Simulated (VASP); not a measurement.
# ScAlN2 (I4_1/amd) in VASP: further runs

Runs on ScAlN2. Level: PBE. Tasks: single point.

Program: VASP 6.6.1. These are calculated values, not measurements. Logs are shortened: lines on timing, memory, paths and dates and some standing lists are left out, and cuts for length are marked.

## Step 1: The undisturbed crystal

The structure is tetragonal, space group I4_1/amd (No. 141). The conventional cell has a = 4.399 Å, b = 4.399 Å, c = 8.397 Å, α = 90.00°, β = 90.00°, γ = 90.00°. Around Sc (site symmetry -4m2) lie 6 N at 2.20 Å. Al (site symmetry -4m2) is surrounded by 6 N at 1.99 to 2.20 Å. Around N (site symmetry 2mm) lie 3 Al at 1.99 to 2.20 Å and 3 Sc at 2.20 Å.

The cell comes from a database or a generator and needn't be the stable form of this composition.

## Step 2: Single point, PBE

The input, INCAR:

```
SYSTEM = ScAlN2
  PREC = Accurate
  ENCUT = 520
  EDIFF = 1E-7
  ISMEAR = 0
  SIGMA = 0.05
  LREAL = .FALSE.
  LASPH = .TRUE.
  NELM = 100
  ALGO = Normal
  ISIF = 2
  LWAVE = .FALSE.
  LCHARG = .FALSE.
  GGA = PE
  ADDGRID = .FALSE.
```

The input, KPOINTS:

```
Automatic mesh
0
G
  6 6 6
  0 0 0
```

The input, POSCAR:

```
ScAlN2
1.0
   -2.1994840000      2.1994840000      4.1986215000
    2.1994840000     -2.1994840000      4.1986215000
    2.1994840000      2.1994840000     -4.1986215000
Sc Al N
2 2 4
Direct
    0.0249300000      0.0218680000      0.0351080000
    0.7198370000      0.2671030000      0.4923180000
    0.4765170000      0.5115960000     -0.0129080000
    0.2484910000      0.7593750000      0.5245910000
    0.7367600000      0.7096570000     -0.0236770000
    0.0068390000      0.5017400000      0.4914030000
    0.2796040000      0.2446150000      0.0075380000
    0.4969160000      0.9859050000      0.4975910000
```

Potentials or basis: VASP PAW PBE potentials, release 64 (Sc_sv, Al, N).

Started as:

```
$ cat potpaw_PBE.64/Sc_sv/POTCAR potpaw_PBE.64/Al/POTCAR potpaw_PBE.64/N/POTCAR > POTCAR
$ mpirun -np 1 vasp_std > vasp.out
```

OUTCAR:

```text
SYSTEM = ScAlN2
   PREC = Accurate
   ENCUT = 520
   EDIFF = 1E-7
   ISMEAR = 0
   LREAL = .FALSE.
   LASPH = .TRUE.
   NELM = 100
   ISIF = 2
   GGA = PE

 Found    112 irreducible k-points:

 Following reciprocal coordinates:
            Coordinates               Weight
  0.000000  0.000000  0.000000      1.000000
  0.166667  0.000000 -0.000000      2.000000
  0.000000  0.166667 -0.000000      2.000000
  0.000000  0.166667 -0.166667      2.000000
  0.166667  0.000000 -0.166667      2.000000
  0.333333  0.000000  0.000000      2.000000
   k-points           NKPTS =    112   k-points in BZ     NKDIM =    112   number of bands    NBANDS=     29
   number of dos      NEDOS =    301   number of ions     NIONS =      8
   total plane-waves  NPLWV =  64000
   dimension x,y,z NGX =    40 NGY =   40 NGZ =   40
   dimension x,y,z NGXF=    80 NGYF=   80 NGZF=   80
   ions per type =               2   2   4
   NGX,Y,Z   is equivalent  to a cutoff of  12.73, 12.73, 12.73 a.u.
   NGXF,Y,Z  is equivalent  to a cutoff of  25.45, 25.45, 25.45 a.u.
 SYSTEM =  ScAlN2
   PREC   = accura    normal or accurate (medium, high low for compatibility)
   ISTART =      0    job   : 0-new  1-cont  2-samecut
   ICHARG =      2    charge: 1-file 2-atom 10-const
   ISPIN  =      1    spin polarized calculation?
   LNONCOLLINEAR =      F non collinear calculations
   LSORBIT =      F    spin-orbit coupling
   LASPH  =      T    aspherical Exc in radial PAW
   ENCUT  =  520.0 eV  38.22 Ry    6.18 a.u.   9.72  9.72  9.72*2*pi/ulx,y,z
   NELM   =    100;   NELMIN=  2; NELMDL= -5     # of ELM steps
   EDIFF  = 0.1E-06   stopping-criterion for ELM
   LREAL  =      F    real-space projection
   EDIFFG = 0.1E-05   stopping-criterion for IOM
   NSW    =      0    number of steps for IOM
   IBRION =     -1    ionic relax: 0-MD 1-quasi-New 2-CG
   NFREE  =      0    steps in history (QN), initial steepest desc. (CG)
   ISIF   =      2    stress and relaxation
   ISYM   =      2    0-nonsym 1-usesym 2-fastsym
   POTIM  = 0.5000    time-step for ionic-motion
   TEBEG  =    0.0;   TEEND  =   0.0 temperature during run
   PSTRESS=    0.0 pullay stress
   NELECT =      48.0000    total number of electrons
   NUPDOWN=      -1.0000    fix difference up-down
   EMIN   =  10.00;   EMAX   =-10.00  energy-range for DOS
   EFERMI =   0.00;   METHOD = LEGACY
   ISMEAR =     0;   SIGMA  =   0.05  broadening in eV -4-tet -1-fermi 0-gaus
   EFERMI_NEDOS =   21; number of points for ismear=-14 and -15
   IALGO  =     38    algorithm
   IMIX   =      4    mixing-type and parameters
     AMIX     =   0.40;   BMIX     =  1.00
     AMIX_MAG =   1.60;   BMIX_MAG =  1.00
  volume/ion in A,a.u.               =      10.16        68.54
  Fermi-wavevector in a.u.,A,eV,Ry     =   1.373681  2.595880 25.674176  1.886999
  Thomas-Fermi vector in A             =   2.499176
   LORBIT       =      0    0 simple, 1 ext, 2 COOP (PROOUT), +10 PAW based schemes
   GGA     = PE    functional components
   LHFCALC =     F    Hartree Fock is set to
   AEXX    =    0.0000 exact exchange contribution
   IVDW    =     0    specifies the selected vdW correction
   LEPSILON=     F    determine dielectric tensor
   LRPA    =     F    only Hartree local field effects (RPA)
 non-spin polarized calculation
 Gauss-broadening in eV      SIGMA  =   0.05
  energy-cutoff  :      520.00
  volume of cell :       81.25
 maximum number of plane-waves:      2224
   NGX = 19   NGY = 19   NGZ = 19

 number of electron      48.0000001 magnetization

 Free energy of the ion-electron system (eV)
  ---------------------------------------------------
  ext. energy  EPLUGINS =         0.00000000
  ---------------------------------------------------
  free energy    TOTEN  =       -64.21324145 eV

  energy without entropy =      -64.21324145  energy(sigma->0) =      -64.21324145

 E-fermi :   7.3511     XC(G=0): -11.9079

 val. band max:        7.0131157559   @ k =   0.0000   0.0000   0.0000
 cond. band min:       8.3400258642   @ k =   0.5000   0.5000   0.5000
 fundamental gap:      1.3269101083
 Fermi energy:         7.3510599005

 k-point     1 :       0.0000    0.0000    0.0000
  band No.  band energies     occupation
      1     -40.8365      2.00000
      2     -40.4940      2.00000
      3     -19.7793      2.00000
      4     -19.5879      2.00000
      5     -19.5644      2.00000
      6     -19.3017      2.00000
[... 21 lines left out ...]
     28      10.9535      0.00000
     29      11.2614      0.00000

 k-point     2 :       0.1667    0.0000   -0.0000
  band No.  band energies     occupation
      1     -40.8338      2.00000
      2     -40.4965      2.00000
      3     -19.7748      2.00000
      4     -19.5968      2.00000
      5     -19.5904      2.00000
      6     -19.2940      2.00000
[... 21 lines left out ...]
     28      11.4528      0.00000
     29      11.6007      0.00000

 k-point     3 :       0.0000    0.1667   -0.0000
  band No.  band energies     occupation
      1     -40.8347      2.00000
      2     -40.4954      2.00000
      3     -19.7757      2.00000
      4     -19.6085      2.00000
      5     -19.5690      2.00000
      6     -19.3008      2.00000
[... 21 lines left out ...]
     28      11.3420      0.00000
     29      11.6076      0.00000

 k-point     4 :       0.0000    0.1667   -0.1667
  band No.  band energies     occupation
      1     -40.8350      2.00000
      2     -40.4951      2.00000
      3     -19.7911      2.00000
      4     -19.5904      2.00000
      5     -19.5881      2.00000
      6     -19.2965      2.00000
[... 21 lines left out ...]
     28      11.2599      0.00000
     29      11.5293      0.00000

 k-point     5 :       0.1667    0.0000   -0.1667
  band No.  band energies     occupation
      1     -40.8348      2.00000
      2     -40.4953      2.00000
      3     -19.7772      2.00000
      4     -19.6090      2.00000
      5     -19.5683      2.00000
      6     -19.3004      2.00000
[... 21 lines left out ...]
     28      11.2853      0.00000
     29      11.5784      0.00000

 k-point     6 :       0.3333    0.0000    0.0000
  band No.  band energies     occupation
      1     -40.8281      2.00000
      2     -40.5016      2.00000
      3     -19.7664      2.00000
      4     -19.6459      2.00000
      5     -19.6060      2.00000
      6     -19.2793      2.00000
[... 21 lines left out ...]
     28      11.8010      0.00000
     29      11.9477      0.00000

 [... further k-points ...]

------------------------ aborting loop because EDIFF is reached ----------------------------------------

  FORCE on cell =-STRESS in cart. coord.  units (eV):
  Direction    XX          YY          ZZ          XY          YZ          ZX
  --------------------------------------------------------------------------------------
  -------------------------------------------------------------------------------------
  Total        3.0115287      2.5699025      1.2809738      0.2698149      1.5390192      0.0125269
  in kB       59.3867087     50.6779343     25.2605329      5.3206933     30.3491334      0.2470269
  external PRESSURE =      45.1083919 kB  Pullay stress =       0.0000000 kB

 VOLUME and BASIS-vectors are now :
 -----------------------------------------------------------------------------
  energy-cutoff  :      520.00
  volume of cell :       81.25
      direct lattice vectors                 reciprocal lattice vectors
    -2.199484000  2.199484000  4.198621500     0.000000000  0.227326046  0.119086705
     2.199484000 -2.199484000  4.198621500     0.227326046  0.000000000  0.119086705
     2.199484000  2.199484000 -4.198621500     0.227326046  0.227326046  0.000000000

 POSITION                                       TOTAL-FORCE (eV/Angst)
 -----------------------------------------------------------------------------------
      0.07048      0.08395      0.04908        -0.715916     -1.513742     -1.376691
      0.08706      2.07863      2.07673        -1.348372      2.546096      0.778411
      2.24825      2.09394      0.00429         0.003818      0.845155     -0.341721
      2.27751      0.03015      2.02909        -0.146478     -0.343953      1.026400
      2.08779      2.20702      1.97375         2.073654      0.037839      0.074964
      2.16936     -0.00769      0.07212         0.665225      0.653202      0.291887
     -0.06038      0.09354      2.16935        -0.234513     -2.049236      0.580070
      2.16997      0.01892      4.13661        -0.297417     -0.175360     -1.033320
 -----------------------------------------------------------------------------------
    total drift:                                0.000395     -0.000027     -0.000180

  FREE ENERGIE OF THE ION-ELECTRON SYSTEM (eV)
  ---------------------------------------------------
  free  energy   TOTEN  =       -64.2132414535 eV

  energy  without entropy=      -64.2132414535  energy(sigma->0) =      -64.21324145
```

It took 5 min on 1 thread of AMD EPYC 9R14 (Zen 4), shared host; peak memory 0.37 GiB.

The run converged, but some of its settings lie outside the range that counts as converged, so its numbers aren't taken as properties of the crystal.

Results:

* Free energy: -64.2132 eV
* Pressure: 4.5 GPa
* Largest force: 2.984 eV/Å
* Band gap on the k mesh: 1.33 eV, indirect (least direct gap 1.78 eV)

## Step 3: Single point, PBE

INCAR is that of step 2.

The input, KPOINTS:

```
Automatic mesh
0
G
  7 7 7
  0 0 0
```

POSCAR is that of step 2.

Potentials or basis: VASP PAW PBE potentials, release 64 (Sc_sv, Al, N).

Started as:

```
$ cat potpaw_PBE.64/Sc_sv/POTCAR potpaw_PBE.64/Al/POTCAR potpaw_PBE.64/N/POTCAR > POTCAR
$ mpirun -np 1 vasp_std > vasp.out
```

Wall time 7.4 min (1 thread of AMD EPYC 9R14 (Zen 4), shared host); peak memory 0.47 GiB.

The run converged, but some of its settings lie outside the range that counts as converged, so its numbers aren't taken as properties of the crystal.

What came out:

```
Free energy            : -64.2132 eV
Pressure               : 4.5 GPa
Largest force          : 2.985 eV/Å
Band gap on the k mesh : 1.42 eV, indirect (least direct gap 1.78 eV)
```

Caveat: an odd mesh through Γ misses points on the zone boundary, where band edges often lie.

## Step 4: Single point, PBE

Changes to INCAR since step 3:

```diff
@@ -2,3 +2,3 @@
   PREC = Accurate
-  ENCUT = 520
+  ENCUT = 900
   EDIFF = 1E-7
```

The input, KPOINTS:

```
Automatic mesh
0
G
  6 6 6
  0 0 0
```

POSCAR is that of step 3.

Started as:

```
$ cat potpaw_PBE.64/Sc_sv/POTCAR potpaw_PBE.64/Al/POTCAR potpaw_PBE.64/N/POTCAR > POTCAR
$ mpirun -np 1 vasp_std > vasp.out
```

Wall time 13 min (1 thread of AMD EPYC 9R14 (Zen 4), shared host); peak memory 0.74 GiB.

These settings aren't checked as converged: the numbers below hold their error.

Results:

```
Free energy            : -64.2395 eV
Pressure               : 4.6 GPa
Largest force          : 2.986 eV/Å
Band gap on the k mesh : 1.33 eV, indirect (least direct gap 1.78 eV)
```

## Step 5: Single point, PBE

Changes to INCAR since step 4:

```diff
@@ -2,3 +2,3 @@
   PREC = Accurate
-  ENCUT = 900
+  ENCUT = 280
   EDIFF = 1E-7
```

The input, KPOINTS:

```
Automatic mesh
0
G
  2 2 2
  0 0 0
```

POSCAR is that of step 4.

Potentials or basis: VASP PAW PBE potentials, release 64 (Sc_sv, Al, N).

Started as:

```
$ cat potpaw_PBE.64/Sc_sv/POTCAR potpaw_PBE.64/Al/POTCAR potpaw_PBE.64/N/POTCAR > POTCAR
$ mpirun -np 1 vasp_std > vasp.out
```

OUTCAR:

```text
SYSTEM = ScAlN2
   PREC = Accurate
   ENCUT = 280
   EDIFF = 1E-7
   ISMEAR = 0
   LREAL = .FALSE.
   LASPH = .TRUE.
   NELM = 100
   ISIF = 2
   GGA = PE

 Found      8 irreducible k-points:

 Following reciprocal coordinates:
            Coordinates               Weight
  0.000000  0.000000  0.000000      1.000000
  0.500000  0.000000  0.000000      1.000000
  0.000000  0.500000  0.000000      1.000000
  0.000000  0.500000  0.500000      1.000000
  0.500000  0.000000  0.500000      1.000000
[... 276 lines left out ...]
  Total      -10.5066763    -10.9563937    -13.0329008      0.3396318      1.4690834     -0.0192083
  in kB     -207.1894344   -216.0577658   -257.0060471      6.6974674     28.9700138     -0.3787827
  external PRESSURE =    -226.7510824 kB  Pullay stress =       0.0000000 kB

 VOLUME and BASIS-vectors are now :
 -----------------------------------------------------------------------------
  energy-cutoff  :      280.00
  volume of cell :       81.25
      direct lattice vectors                 reciprocal lattice vectors
    -2.199484000  2.199484000  4.198621500     0.000000000  0.227326046  0.119086705
     2.199484000 -2.199484000  4.198621500     0.227326046  0.000000000  0.119086705
     2.199484000  2.199484000 -4.198621500     0.227326046  0.227326046  0.000000000

 POSITION                                       TOTAL-FORCE (eV/Angst)
 -----------------------------------------------------------------------------------
      0.07048      0.08395      0.04908        -0.389555     -1.225712     -1.246377
      0.08706      2.07863      2.07673        -0.976643      2.148270      0.866177
      2.24825      2.09394      0.00429         0.018722      0.903574     -0.314524
      2.27751      0.03015      2.02909        -0.106697     -0.441293      1.011135
      2.08779      2.20702      1.97375         1.900878      0.389951     -0.077418
      2.16936     -0.00769      0.07212         0.563622      0.382202      0.271874
     -0.06038      0.09354      2.16935        -0.554657     -1.930020      0.587683
      2.16997      0.01892      4.13661        -0.455670     -0.226972     -1.098550
 -----------------------------------------------------------------------------------
    total drift:                                0.000556     -0.000206     -0.000121

  FREE ENERGIE OF THE ION-ELECTRON SYSTEM (eV)
  ---------------------------------------------------
  free  energy   TOTEN  =       -63.5419820842 eV

  energy  without entropy=      -63.5419820842  energy(sigma->0) =      -63.54198208
```

OSZICAR:

```text
N       E                     dE             d eps       ncg     rms          rms(c)
DAV:   1     0.467061499366E+03    0.46706E+03   -0.15497E+04   488   0.108E+03
DAV:   2    -0.430787381577E+01   -0.47137E+03   -0.46225E+03   584   0.502E+02
DAV:   3    -0.715314024225E+02   -0.67224E+02   -0.63606E+02   792   0.151E+02
DAV:   4    -0.747679361867E+02   -0.32365E+01   -0.32179E+01   736   0.327E+01
DAV:   5    -0.748198827728E+02   -0.51947E-01   -0.51745E-01   715   0.475E+00    0.249E+01
DAV:   6    -0.636369731642E+02    0.11183E+02   -0.56608E+01   688   0.552E+01    0.110E+01
DAV:   7    -0.636520998412E+02   -0.15127E-01   -0.26784E+00   736   0.126E+01    0.695E+00
DAV:   8    -0.635571957033E+02    0.94904E-01   -0.45108E-01   688   0.462E+00    0.947E-01
DAV:   9    -0.635428652145E+02    0.14330E-01   -0.60908E-02   720   0.156E+00    0.422E-01
DAV:  10    -0.635419326403E+02    0.93257E-03   -0.95654E-03   704   0.923E-01    0.128E-01
DAV:  11    -0.635419787404E+02   -0.46100E-04   -0.12956E-03   696   0.316E-01    0.714E-02
DAV:  12    -0.635419843868E+02   -0.56463E-05   -0.23772E-04   680   0.159E-01    0.221E-02
DAV:  13    -0.635419826026E+02    0.17842E-05   -0.38837E-05   704   0.685E-02    0.824E-03
DAV:  14    -0.635419821930E+02    0.40957E-06   -0.45501E-06   712   0.164E-02    0.308E-03
DAV:  15    -0.635419821067E+02    0.86294E-07   -0.11886E-06   616   0.695E-03    0.151E-03
DAV:  16    -0.635419820842E+02    0.22499E-07   -0.28740E-07   456   0.489E-03
   1 F= -.63541982E+02 E0= -.63541982E+02  d E =-.254879E-17
```

It took 13 s on 1 thread of AMD EPYC 9R14 (Zen 4), shared host; peak memory 0.13 GiB.

The run converged, but a check on its numbers failed (symmetry, net force, bounds or a known fault of this set-up), so they aren't taken as properties of the crystal.

Caveat: the k mesh is coarse (spacing up to 1.01 Å⁻¹), so the values aren't converged; the cutoff lies under the usual one of these potentials, so the numbers hold a large basis-set error.

## Step 6: For comparison

An earlier run on the cell as given: functional PBE; potentials or basis VASP PAW PBE potentials, release 64 (Sc_sv, Al, N); cutoff 520 eV; k mesh 9 × 9 × 9; occupations fermi-dirac, width 0.05 eV; no spin polarisation.

* Pressure: 0.0 GPa
* Band gap on the k mesh: 1.00 eV, indirect (least direct gap 1.05 eV)
